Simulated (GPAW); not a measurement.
# SnPt3 (Pm-3m) in GPAW: further runs, part 2 of 3

GPAW 26.7.0. The steps go on from the part before.

**4. Relaxation of cell and atoms, PBEsol+D3(BJ)**

run.py reads:

```python
from ase import Atoms
from ase.calculators.mixing import SumCalculator
from ase.filters import FrechetCellFilter
from ase.io import write
from ase.optimize import BFGS
from dftd3.ase import DFTD3
from gpaw import GPAW, PW, setup_paths

setup_paths.insert(0, '.')

atoms = Atoms(['Pt', 'Pt', 'Pt', 'Sn'],
              cell=[[4.0, 0.0, 0.0],
                    [0.0, 4.0, 0.0],
                    [0.0, 0.0, 4.0]],
              scaled_positions=[[0.5, 0.5, 0.0],
                                [0.5, 0.0, 0.5],
                                [0.0, 0.5, 0.5],
                                [0.0, 0.0, 0.0]],
              pbc=True)

calc = GPAW(mode=PW(600),
            xc='PBEsol',
            kpts={'size': (6, 6, 6), 'gamma': True},
            occupations={'name': 'fermi-dirac', 'width': 0.05},
            nbands=52,
            convergence={'density': 1e-05, 'forces': 0.0001},
            maxiter=150,
            txt='gpaw.txt')
atoms.calc = SumCalculator([calc, DFTD3(method='pbesol', damping='d3bj')])
opt = BFGS(FrechetCellFilter(atoms), trajectory='relax.traj', logfile='-')
done = opt.run(fmax=0.02, steps=60)
calc.write('gs.gpw')
write('result.traj', atoms)
print('Converged:', done)
print('Cell:', atoms.cell.cellpar().round(4))
print('Volume:', round(atoms.get_volume(), 4))
print(atoms.get_scaled_positions().round(5))
```

Potentials or basis: PAW data sets generated in the run's folder for this functional, pw.

Command:

```console
$ gpaw-setup -f PBEsol Pt Sn
$ OMP_NUM_THREADS=1 python run.py
```

gpaw.txt:

```text
__  _  _
 | _ |_)|_||  |
 |__||  | ||/\| - 26.7.0

Input parameters:
  mode=PW(ecut=600.0),
  convergence={'density': 1e-05, 'forces': 0.0001},
  kpts=MonkhorstPack(size=(6, 6, 6), gamma=True),
  maxiter=150,
  nbands=52,
  occupations=Occupations(name='fermi-dirac', width=0.05),
  xc=XC(name='PBEsol')

Diagonalizing LCAO Hamiltonian
Converting LCAO to pw mode
   .---------.
  /|         |
 * |         |
 |Pt         |
 | |  Pt     |
 | .---------.
 |/    Pt   /
 Sn--------*

Atoms  # Å, Bohr magnetons
|   | symbol |        x |        y |        z |    initial magnetic moments |
|---|--------|----------|----------|----------|-----------------------------|
| 0 |     Pt | 2.000000 | 2.000000 | 0.000000 | ( 0.0000,  0.0000,  0.0000) |
| 1 |     Pt | 2.000000 | 0.000000 | 2.000000 | ( 0.0000,  0.0000,  0.0000) |
| 2 |     Pt | 0.000000 | 2.000000 | 2.000000 | ( 0.0000,  0.0000,  0.0000) |
| 3 |     Sn | 0.000000 | 0.000000 | 0.000000 | ( 0.0000,  0.0000,  0.0000) |

Unit cell  # Å
| periodic |        x |        y |        z |  lengths |    angles |
|----------|----------|----------|----------|----------|-----------|
|      yes | 4.000000 | 0.000000 | 0.000000 | 4.000000 | 90.000000 |
|      yes | 0.000000 | 4.000000 | 0.000000 | 4.000000 | 90.000000 |
|      yes | 0.000000 | 0.000000 | 4.000000 | 4.000000 | 90.000000 |

Number of symmetries: 48
Symmetry operations  # r_c * U_cc + t_c -> r_c
|    | kind |            matrix            |
|----|------|------------------------------|
|  0 |  E   |  1, 0, 0,  0, 1, 0,  0, 0, 1 |
|  1 |  σ   |  1, 0, 0,  0, 1, 0,  0, 0,-1 |
|  2 |  σ   |  1, 0, 0,  0, 0, 1,  0, 1, 0 |
|  3 |  C4  |  1, 0, 0,  0, 0, 1,  0,-1, 0 |
|  4 |  C4  |  1, 0, 0,  0, 0,-1,  0, 1, 0 |
|  5 |  σ   |  1, 0, 0,  0, 0,-1,  0,-1, 0 |
|  6 |  σ   |  1, 0, 0,  0,-1, 0,  0, 0, 1 |
|  7 |  C2  |  1, 0, 0,  0,-1, 0,  0, 0,-1 |
|  8 |  σ   |  0, 1, 0,  1, 0, 0,  0, 0, 1 |
[... 174 lines left out ...]
SCF iterations
|iter     | |      energy | eigst |  dens |force |
|---------|-|-------------|-------|-------|------|
|iter:   1| |  -28.884340 | +0.55 |       |      |
|iter:   2| |  -28.953641 | -1.62 | -1.31 |      |
|iter:   3| |-390144.061091 | +5.26 | -1.29 |      |
|iter:   4| |  -19.296446 | +2.91 | +1.22 |      |
|iter:   5| |  -25.326302 | +1.39 | -0.84 |      |
|iter:   6| |  -28.021174 | -0.72 | -1.44 |      |
|iter:   7| |  -27.991037 | -2.46 | -2.03 |      |
|iter:   8| |  -27.935662 | -3.00 | -2.22 |      |
|iter:   9| |  -27.961331 | -3.57 | -2.96 |      |
|iter:  10| |  -27.982129 | -3.13 | -2.82 |      |
|iter:  11| |  -27.982368c| -4.30 | -2.92 |      |
|iter:  12| |  -27.981367c| -4.45 | -3.06 |      |
|iter:  13| |  -27.981479c| -5.74 | -3.49 |      |
|iter:  14| |  -27.981870c| -5.14 | -4.06 |      |
|iter:  15| |  -27.981930c| -5.56 | -4.48 |      |
|iter:  16| |  -27.981930c| -7.37 | -4.85 |      |
|iter:  17| |  -27.981930c| -7.78c| -5.62c|      |
|iter:  18| |  -27.981930c| -8.30c| -6.50c|-22.58c|
[... 46 lines left out ...]
Stress tensor  # eV/Ang^3
|         x |         y |         z |
|-----------|-----------|-----------|
| -0.004796 |  0.000000 |  0.000000 |
|  0.000000 | -0.004796 |  0.000000 |
|  0.000000 |  0.000000 | -0.004796 |

Forces  # eV/Ang
|        x |        y |        z |
|----------|----------|----------|
|  0.00000 |  0.00000 | -0.00000 |  # Pt   0
|  0.00000 | -0.00000 |  0.00000 |  # Pt   1
| -0.00000 |  0.00000 |  0.00000 |  # Pt   2
| -0.00000 | -0.00000 | -0.00000 |  # Sn   3

Interpolating wave functions to new cell

         Pt
            Pt
              Pt
       Sn

Atoms  # Å, Bohr magnetons
|   | symbol |         x |         y |         z |    initial magnetic moments |
|---|--------|-----------|-----------|-----------|-----------------------------|
| 0 |     Pt |  1.995524 |  1.995524 | -0.000000 | ( 0.0000,  0.0000,  0.0000) |
| 1 |     Pt |  1.995524 | -0.000000 |  1.995524 | ( 0.0000,  0.0000,  0.0000) |
| 2 |     Pt | -0.000000 |  1.995524 |  1.995524 | ( 0.0000,  0.0000,  0.0000) |
| 3 |     Sn | -0.000000 |  0.000000 |  0.000000 | ( 0.0000,  0.0000,  0.0000) |

Unit cell  # Å
| periodic |         x |         y |         z |  lengths |    angles |
|----------|-----------|-----------|-----------|----------|-----------|
|      yes |  3.991047 | -0.000000 | -0.000000 | 3.991047 | 90.000000 |
|      yes | -0.000000 |  3.991047 | -0.000000 | 3.991047 | 90.000000 |
|      yes | -0.000000 | -0.000000 |  3.991047 | 3.991047 | 90.000000 |

Number of symmetries: 48
Symmetry operations  # r_c * U_cc + t_c -> r_c
|    | kind |            matrix            |
|----|------|------------------------------|
|  0 |  E   |  1, 0, 0,  0, 1, 0,  0, 0, 1 |
|  1 |  σ   |  1, 0, 0,  0, 1, 0,  0, 0,-1 |
|  2 |  σ   |  1, 0, 0,  0, 0, 1,  0, 1, 0 |
|  3 |  C4  |  1, 0, 0,  0, 0, 1,  0,-1, 0 |
|  4 |  C4  |  1, 0, 0,  0, 0,-1,  0, 1, 0 |
|  5 |  σ   |  1, 0, 0,  0, 0,-1,  0,-1, 0 |
|  6 |  σ   |  1, 0, 0,  0,-1, 0,  0, 0, 1 |
|  7 |  C2  |  1, 0, 0,  0,-1, 0,  0, 0,-1 |
|  8 |  σ   |  0, 1, 0,  1, 0, 0,  0, 0, 1 |
[... 232 lines left out ...]
Stress tensor  # eV/Ang^3
|         x |         y |         z |
|-----------|-----------|-----------|
| -0.014686 |  0.000000 |  0.000000 |
|  0.000000 | -0.014686 |  0.000000 |
|  0.000000 |  0.000000 | -0.014686 |

Forces  # eV/Ang
|        x |        y |       z |
|----------|----------|---------|
| -0.00000 |  0.00000 | 0.00000 |  # Pt   0
| -0.00000 |  0.00000 | 0.00000 |  # Pt   1
|  0.00000 | -0.00000 | 0.00000 |  # Pt   2
| -0.00000 |  0.00000 | 0.00000 |  # Sn   3

Interpolating wave functions to new cell

         Pt
            Pt
              Pt
       Sn

Atoms  # Å, Bohr magnetons
|   | symbol |         x |         y |         z |    initial magnetic moments |
|---|--------|-----------|-----------|-----------|-----------------------------|
| 0 |     Pt |  1.981598 |  1.981598 | -0.000000 | ( 0.0000,  0.0000,  0.0000) |
| 1 |     Pt |  1.981598 | -0.000000 |  1.981598 | ( 0.0000,  0.0000,  0.0000) |
| 2 |     Pt | -0.000000 |  1.981598 |  1.981598 | ( 0.0000,  0.0000,  0.0000) |
| 3 |     Sn | -0.000000 |  0.000000 |  0.000000 | ( 0.0000,  0.0000,  0.0000) |

Unit cell  # Å
| periodic |         x |         y |         z |  lengths |    angles |
|----------|-----------|-----------|-----------|----------|-----------|
|      yes |  3.963195 |  0.000000 | -0.000000 | 3.963195 | 90.000000 |
|      yes | -0.000000 |  3.963195 | -0.000000 | 3.963195 | 90.000000 |
|      yes | -0.000000 | -0.000000 |  3.963195 | 3.963195 | 90.000000 |

Number of symmetries: 48
Symmetry operations  # r_c * U_cc + t_c -> r_c
|    | kind |            matrix            |
|----|------|------------------------------|
|  0 |  E   |  1, 0, 0,  0, 1, 0,  0, 0, 1 |
|  1 |  σ   |  1, 0, 0,  0, 1, 0,  0, 0,-1 |
|  2 |  σ   |  1, 0, 0,  0, 0, 1,  0, 1, 0 |
|  3 |  C4  |  1, 0, 0,  0, 0, 1,  0,-1, 0 |
|  4 |  C4  |  1, 0, 0,  0, 0,-1,  0, 1, 0 |
|  5 |  σ   |  1, 0, 0,  0, 0,-1,  0,-1, 0 |
|  6 |  σ   |  1, 0, 0,  0,-1, 0,  0, 0, 1 |
|  7 |  C2  |  1, 0, 0,  0,-1, 0,  0, 0,-1 |
|  8 |  σ   |  0, 1, 0,  1, 0, 0,  0, 0, 1 |
[... 233 lines left out ...]
Stress tensor  # eV/Ang^3
|         x |         y |         z |
|-----------|-----------|-----------|
| -0.047941 | -0.000000 |  0.000000 |
| -0.000000 | -0.047941 | -0.000000 |
|  0.000000 | -0.000000 | -0.047941 |

Forces  # eV/Ang
|        x |       y |       z |
|----------|---------|---------|
|  0.00000 | 0.00000 | 0.00000 |  # Pt   0
|  0.00000 | 0.00000 | 0.00000 |  # Pt   1
| -0.00000 | 0.00000 | 0.00000 |  # Pt   2
| -0.00000 | 0.00000 | 0.00000 |  # Sn   3

Interpolating wave functions to new cell

         Pt
            Pt
              Pt
       Sn

Atoms  # Å, Bohr magnetons
|   | symbol |         x |         y |        z |    initial magnetic moments |
|---|--------|-----------|-----------|----------|-----------------------------|
| 0 |     Pt |  1.982232 |  1.982232 | 0.000000 | ( 0.0000,  0.0000,  0.0000) |
| 1 |     Pt |  1.982232 | -0.000000 | 1.982232 | ( 0.0000,  0.0000,  0.0000) |
| 2 |     Pt | -0.000000 |  1.982232 | 1.982232 | ( 0.0000,  0.0000,  0.0000) |
| 3 |     Sn | -0.000000 |  0.000000 | 0.000000 | ( 0.0000,  0.0000,  0.0000) |

Unit cell  # Å
| periodic |         x |         y |        z |  lengths |    angles |
|----------|-----------|-----------|----------|----------|-----------|
|      yes |  3.964464 |  0.000000 | 0.000000 | 3.964464 | 90.000000 |
|      yes | -0.000000 |  3.964464 | 0.000000 | 3.964464 | 90.000000 |
|      yes | -0.000000 | -0.000000 | 3.964464 | 3.964464 | 90.000000 |

Number of symmetries: 48
Symmetry operations  # r_c * U_cc + t_c -> r_c
|    | kind |            matrix            |
|----|------|------------------------------|
|  0 |  E   |  1, 0, 0,  0, 1, 0,  0, 0, 1 |
|  1 |  σ   |  1, 0, 0,  0, 1, 0,  0, 0,-1 |
|  2 |  σ   |  1, 0, 0,  0, 0, 1,  0, 1, 0 |
|  3 |  C4  |  1, 0, 0,  0, 0, 1,  0,-1, 0 |
|  4 |  C4  |  1, 0, 0,  0, 0,-1,  0, 1, 0 |
|  5 |  σ   |  1, 0, 0,  0, 0,-1,  0,-1, 0 |
|  6 |  σ   |  1, 0, 0,  0,-1, 0,  0, 0, 1 |
|  7 |  C2  |  1, 0, 0,  0,-1, 0,  0, 0,-1 |
|  8 |  σ   |  0, 1, 0,  1, 0, 0,  0, 0, 1 |
[... 231 lines left out ...]
Stress tensor  # eV/Ang^3
|         x |         y |         z |
|-----------|-----------|-----------|
| -0.046343 |  0.000000 |  0.000000 |
|  0.000000 | -0.046343 | -0.000000 |
|  0.000000 | -0.000000 | -0.046343 |

Forces  # eV/Ang
|        x |        y |        z |
|----------|----------|----------|
| -0.00000 |  0.00000 | -0.00000 |  # Pt   0
| -0.00000 | -0.00000 |  0.00000 |  # Pt   1
| -0.00000 |  0.00000 | -0.00000 |  # Pt   2
|  0.00000 | -0.00000 |  0.00000 |  # Sn   3

# Writing to gs.gpw (mode='')
```

Wall time 73 s (1 thread of AMD EPYC 9R45 (Zen 5), shared host); peak memory 0.26 GiB.

What came out:

- Free energy: -30.8019 eV
- Relaxed volume: 15.58 Å³/atom
- Relaxed cell: a = 3.964 Å, b = 3.964 Å, c = 3.964 Å, α = 90.00°, β = 90.00°, γ = 90.00°
- Space group after relaxing (to 0.05 Å): Pm-3m (No. 221)
- Energy gained by relaxing: 8.5 meV/atom
- Ionic steps: 4
- Pressure after relaxing: 0.0 GPa
- Band gap on the k mesh: none (metal or under the smearing width)
- Dispersion energy per atom: -0.715 eV

The path:
| step | energy change (eV) | largest force (eV/Å) | pressure (GPa) | volume (Å³) |
| --- | --- | --- | --- | --- |
| 1 | 0.0000 | 0.0000 | -6.28 | 64.00 |
| 2 | -0.0148 | 0.0000 | -4.79 | 63.57 |
| 3 | -0.0340 | 0.0000 | 0.23 | 62.25 |
| 4 | -0.0341 | 0.0000 | -0.01 | 62.31 |

Final structure:
```
Pt Sn
1.0
     3.96446    0.00000    0.00000
     0.00000    3.96446    0.00000
     0.00000    0.00000    3.96446
Pt Sn
3 1
Direct
  0.50000 0.50000 0.00000
  0.50000 0.00000 0.50000
  0.00000 0.50000 0.50000
  0.00000 0.00000 0.00000
```

Caveat: the real-space grid changes only in steps as the cell moves; pairwise dispersion overbinds metals, which lowers pressure and volume.

**5. Relaxation of cell and atoms, PBEsol+D3(BJ)+ATM**

Changes to run.py since step 4:

```diff
@@ -28,3 +28,3 @@
             txt='gpaw.txt')
-atoms.calc = SumCalculator([calc, DFTD3(method='pbesol', damping='d3bj')])
+atoms.calc = SumCalculator([calc, DFTD3(damping='d3bj', params_tweaks=dict(method='pbesol', atm=True))])
 opt = BFGS(FrechetCellFilter(atoms), trajectory='relax.traj', logfile='-')
```

Potentials or basis: PAW data sets generated in the run's folder for this functional, pw.

Command:

```console
$ gpaw-setup -f PBEsol Pt Sn
$ OMP_NUM_THREADS=1 python run.py
```

gpaw.txt:

```text
__  _  _
 | _ |_)|_||  |
 |__||  | ||/\| - 26.7.0

Input parameters:
  mode=PW(ecut=600.0),
  convergence={'density': 1e-05, 'forces': 0.0001},
  kpts=MonkhorstPack(size=(6, 6, 6), gamma=True),
  maxiter=150,
  nbands=52,
  occupations=Occupations(name='fermi-dirac', width=0.05),
  xc=XC(name='PBEsol')

Diagonalizing LCAO Hamiltonian
Converting LCAO to pw mode
   .---------.
  /|         |
 * |         |
 |Pt         |
 | |  Pt     |
 | .---------.
 |/    Pt   /
 Sn--------*

Atoms  # Å, Bohr magnetons
|   | symbol |        x |        y |        z |    initial magnetic moments |
|---|--------|----------|----------|----------|-----------------------------|
| 0 |     Pt | 2.000000 | 2.000000 | 0.000000 | ( 0.0000,  0.0000,  0.0000) |
| 1 |     Pt | 2.000000 | 0.000000 | 2.000000 | ( 0.0000,  0.0000,  0.0000) |
| 2 |     Pt | 0.000000 | 2.000000 | 2.000000 | ( 0.0000,  0.0000,  0.0000) |
| 3 |     Sn | 0.000000 | 0.000000 | 0.000000 | ( 0.0000,  0.0000,  0.0000) |

Unit cell  # Å
| periodic |        x |        y |        z |  lengths |    angles |
|----------|----------|----------|----------|----------|-----------|
[... 563 lines left out ...]
|   | symbol |         x |         y |         z |    initial magnetic moments |
|---|--------|-----------|-----------|-----------|-----------------------------|
| 0 |     Pt |  1.986829 |  1.986829 | -0.000000 | ( 0.0000,  0.0000,  0.0000) |
| 1 |     Pt |  1.986829 | -0.000000 |  1.986829 | ( 0.0000,  0.0000,  0.0000) |
| 2 |     Pt | -0.000000 |  1.986829 |  1.986829 | ( 0.0000,  0.0000,  0.0000) |
| 3 |     Sn | -0.000000 | -0.000000 | -0.000000 | ( 0.0000,  0.0000,  0.0000) |

Unit cell  # Å
| periodic |         x |         y |         z |  lengths |    angles |
|----------|-----------|-----------|-----------|----------|-----------|
|      yes |  3.973659 |  0.000000 |  0.000000 | 3.973659 | 90.000000 |
|      yes | -0.000000 |  3.973659 | -0.000000 | 3.973659 | 90.000000 |
|      yes |  0.000000 | -0.000000 |  3.973659 | 3.973659 | 90.000000 |

Number of symmetries: 48
Symmetry operations  # r_c * U_cc + t_c -> r_c
|    | kind |            matrix            |
|----|------|------------------------------|
|  0 |  E   |  1, 0, 0,  0, 1, 0,  0, 0, 1 |
|  1 |  σ   |  1, 0, 0,  0, 1, 0,  0, 0,-1 |
|  2 |  σ   |  1, 0, 0,  0, 0, 1,  0, 1, 0 |
|  3 |  C4  |  1, 0, 0,  0, 0, 1,  0,-1, 0 |
|  4 |  C4  |  1, 0, 0,  0, 0,-1,  0, 1, 0 |
|  5 |  σ   |  1, 0, 0,  0, 0,-1,  0,-1, 0 |
|  6 |  σ   |  1, 0, 0,  0,-1, 0,  0, 0, 1 |
|  7 |  C2  |  1, 0, 0,  0,-1, 0,  0, 0,-1 |
|  8 |  σ   |  0, 1, 0,  1, 0, 0,  0, 0, 1 |
[... 174 lines left out ...]
SCF iterations
|iter     | |      energy | eigst |  dens |force |
|---------|-|-------------|-------|-------|------|
|iter:   1| |  -27.992524 | -1.83 |       |      |
|iter:   2| |  -27.983153 | -4.24 | -2.01 |      |
|iter:   3| |  -27.956659 | -3.54 | -2.08 |      |
|iter:   4| |  -27.956694c| -4.63 | -2.77 |      |
|iter:   5| |  -27.957166c| -4.87 | -3.13 |      |
|iter:   6| |  -27.957235c| -5.47 | -3.56 |      |
|iter:   7| |  -27.957236c| -7.23 | -4.42 |      |
|iter:   8| |  -27.957236c| -7.84c| -4.82 |      |
|iter:   9| |  -27.957236c| -8.47c| -5.85c|      |
|iter:  10| |  -27.957236c| -8.93c| -6.29c|-24.35c|

Converged in 10 steps
Energy contributions relative to reference atoms: (reference = -1668642.676349)
[... 43 lines left out ...]
Stress tensor  # eV/Ang^3
|         x |         y |         z |
|-----------|-----------|-----------|
| -0.034996 | -0.000000 |  0.000000 |
| -0.000000 | -0.034996 | -0.000000 |
|  0.000000 | -0.000000 | -0.034996 |

Forces  # eV/Ang
|        x |       y |        z |
|----------|---------|----------|
|  0.00000 | 0.00000 |  0.00000 |  # Pt   0
|  0.00000 | 0.00000 |  0.00000 |  # Pt   1
|  0.00000 | 0.00000 | -0.00000 |  # Pt   2
| -0.00000 | 0.00000 | -0.00000 |  # Sn   3

# Writing to gs.gpw (mode='')
```

stdout:

```text
Step          Energy          fmax
BFGS:    0      -30.419535        0.453513
BFGS:    1      -30.427241        0.342337
BFGS:    2      -30.437241        0.011681
Converged: True
Cell: [ 3.9737  3.9737  3.9737 90.     90.     90.    ]
Volume: 62.7439
[[0.5 0.5 0. ]
 [0.5 0.  0.5]
 [0.  0.5 0.5]
 [0.  0.  0. ]]
```

Run time: 62 s. Hardware: 1 thread of AMD EPYC 9R45 (Zen 5), shared host; peak memory 0.26 GiB.

What came out:

```
Free energy                            : -30.4409 eV
Relaxed volume                         : 15.69 Å³/atom
Relaxed cell                           : a = 3.974 Å, b = 3.974 Å, c = 3.974 Å, α = 90.00°, β = 90.00°, γ = 90.00°
Space group after relaxing (to 0.05 Å) : Pm-3m (No. 221)
Energy gained by relaxing              : 4.4 meV/atom
Ionic steps                            : 3
Pressure after relaxing                : 0.1 GPa
Band gap on the k mesh                 : none (metal or under the smearing width)
Dispersion energy per atom             : -0.620 eV
```

Step by step:
| step | energy change (eV) | largest force (eV/Å) | pressure (GPa) | volume (Å³) |
| --- | --- | --- | --- | --- |
| 1 | 0.0000 | 0.0000 | -4.54 | 64.00 |
| 2 | -0.0077 | 0.0000 | -3.44 | 63.69 |
| 3 | -0.0177 | 0.0000 | 0.12 | 62.74 |

Final structure:
```yaml
crystal:
  lattice:
    - [3.97366, 0.00000, 0.00000]
    - [0.00000, 3.97366, 0.00000]
    - [0.00000, 0.00000, 3.97366]
  atoms:
    - { symbol: Pt, position: [0.50000, 0.50000, 0.00000] }
    - { symbol: Pt, position: [0.50000, 0.00000, 0.50000] }
    - { symbol: Pt, position: [0.00000, 0.50000, 0.50000] }
    - { symbol: Sn, position: [0.00000, 0.00000, 0.00000] }
```

Levels at points of the mesh, in eV from the Fermi level:
```
           k point  band 27  band 28  band 29  band 30  band 31  band 32  band 33  band 34  band 35  band 36
(0.00, 0.00, 0.00)    -1.42    -1.35    -1.35    -0.51     0.06     0.06     0.06     3.09     6.40     6.40
(0.50, 0.00, 0.00)    -2.64    -2.64    -2.51    -1.24     0.07     1.92     3.90     3.90     5.34     5.34
(0.50, 0.50, 0.00)    -2.92    -2.73    -2.23    -2.05    -1.68     0.87     0.87     5.13     6.77     7.74
(0.50, 0.50, 0.50)    -2.77    -2.23    -2.23    -0.91    -0.41    -0.41    -0.41     0.95     3.72     3.72
```

Caveat: the real-space grid changes only in steps as the cell moves; pairwise dispersion overbinds metals, which lowers pressure and volume. Spin-orbit coupling is left out, which matters for the levels of Pt.

(Part 2 of 3 ends here.)
